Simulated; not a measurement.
The system is Si.

```
CELL_PARAMETERS angstrom
-2.37137 2.37137 1.32927
2.37137 -2.37137 1.32927
2.37137 2.37137 -1.32927
ATOMIC_POSITIONS crystal
Si 0.50000 0.50000 0.00000
Si 0.25000 0.75000 0.50000
```

This isn't the form of Si at room conditions, which is diamond.

| Quantity | Value |
| --- | --- |
| Program | unnamed code |
| Task | relaxation of cell and atoms |
| Functional | PBEsol |
| Dispersion | D3(BJ) |
| Potentials or basis | built-in PAW |
| Cutoff | 420 eV (not typed: the program's choice for these potentials) |
| k mesh | 11 × 11 × 11 |
| Occupations | fermi-dirac, width 0.05 eV |
| Spin | no spin polarisation |

At the start: volume 14.95 Å³/atom.

Where does the relaxation end?

It ends after 8 steps and the volume is 14.49 Å³/atom (-3.1 %); space group I4_1/amd (No. 141, to 0.05 Å).

Step by step:
| step | energy change (eV) | largest force (eV/Å) | volume (Å³) |
| --- | --- | --- | --- |
| 1 | 0.0000 | 0.0000 | 29.90 |
| 2 | -0.0116 | 0.0000 | 29.15 |
| 3 | -0.0145 | 0.0000 | 28.88 |
| 4 | -0.0171 | 0.0000 | 28.87 |
| 5 | -0.0194 | 0.0000 | 29.06 |
| 6 | -0.0197 | 0.0000 | 28.99 |
| 7 | -0.0197 | 0.0000 | 28.99 |
| 8 | -0.0196 | 0.0000 | 28.99 |

Final structure:
```yaml
crystal:
  lattice:
    - [-2.38217, 2.38217, 1.27705]
    - [2.38217, -2.38217, 1.27705]
    - [2.38217, 2.38217, -1.27705]
  atoms:
    - { symbol: Si, position: [0.50000, 0.50000, 0.00000] }
    - { symbol: Si, position: [0.25000, 0.75000, 0.50000] }
```

Caveat: the plane-wave basis is chosen anew once the cell has moved, so the energies of steps on either side of that aren't comparable; pairwise dispersion overbinds metals, which lowers pressure and volume; the PAW data sets come from PBE, with cores solved anew for the run's functional, which leaves a small shift of forces and pressure.

The PBEsol+D3(BJ) cell relaxation behind this (2 atoms in its input) took 6.8 s on 2 threads of Intel Xeon 6975P-C (Granite Rapids), with a peak memory of 0.4 GiB. Command: `dft run input.yaml --threads 2 --pin off --max-ram 5632MiB --backend cpu --events-out ev --progress --plain --runs-dir out`. The host was shared with other jobs. The program was a development build.
